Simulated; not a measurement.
**Exchange in Li2MnSiO4 by functional**

```
CELL_PARAMETERS angstrom
6.31330 0.00000 0.00000
0.00000 5.36770 0.00000
0.00000 0.00000 4.96850
ATOMIC_POSITIONS crystal
Li 0.75030 0.83120 0.99500
Li 0.74970 0.16880 0.49500
Li 0.24970 0.83120 0.99500
Li 0.25030 0.16880 0.49500
Mn 0.50000 0.33172 0.99680
Mn 0.00000 0.66828 0.49680
Si 0.00000 0.32090 0.98510
Si 0.50000 0.67910 0.48510
O 0.50000 0.68680 0.15690
O 0.00000 0.31320 0.65690
O 0.50000 0.38670 0.58040
O 0.00000 0.61330 0.08040
O 0.78870 0.17990 0.09790
O 0.71130 0.82010 0.59790
O 0.21130 0.17990 0.09790
O 0.28870 0.82010 0.59790
```

The same starts (parallel, antiparallel patterns that fit this cell, and no moments) were run with plane-wave PAW DFT (atoms fixed, collinear spin, no spin-orbit coupling; 4×4×5 Γ-centred mesh, fermi-dirac occupations of width 0.050 eV) at these levels: r2SCAN, 500 eV; r2SCAN with U_eff = 2.7 eV on Mn d (all-electron-ortho-atomic projectors), 500 eV.

Question: Which order does each level favour, and how strongly?

Answer: The runs give, at zero smearing:

| level | lowest state | mean moment on Mn (μB) | parallel less best compensated antiparallel (meV per Mn) | gain over no moments (meV per Mn) |
| --- | --- | --- | --- | --- |
| r2SCAN | antiparallel, compensated | 4.05 | +3 | 4245 |
| r2SCAN + U | antiparallel, compensated | 4.11 | +1 | 5080 |

Site moments are taken in small spheres that don't touch (radius about 0.4 of the atom's shortest bond), so those of the magnetic atoms read low. The two orders aren't resolved at any level: the difference runs from +1 to +3 meV per Mn.

The cell is that of a Crystallography Open Database entry, unchanged.

Caveats: only orders that fit this cell were tried, so the true order may need a larger cell or canted moments; atoms and cell are held at the entry's values; differences under about 5 meV per magnetic atom weren't tested against a denser mesh or another U, and are taken as unresolved; the U is a value in common use, not computed for this crystal; the state without moments isn't the paramagnet, so the last column is no ordering energy, and a U inflates it.
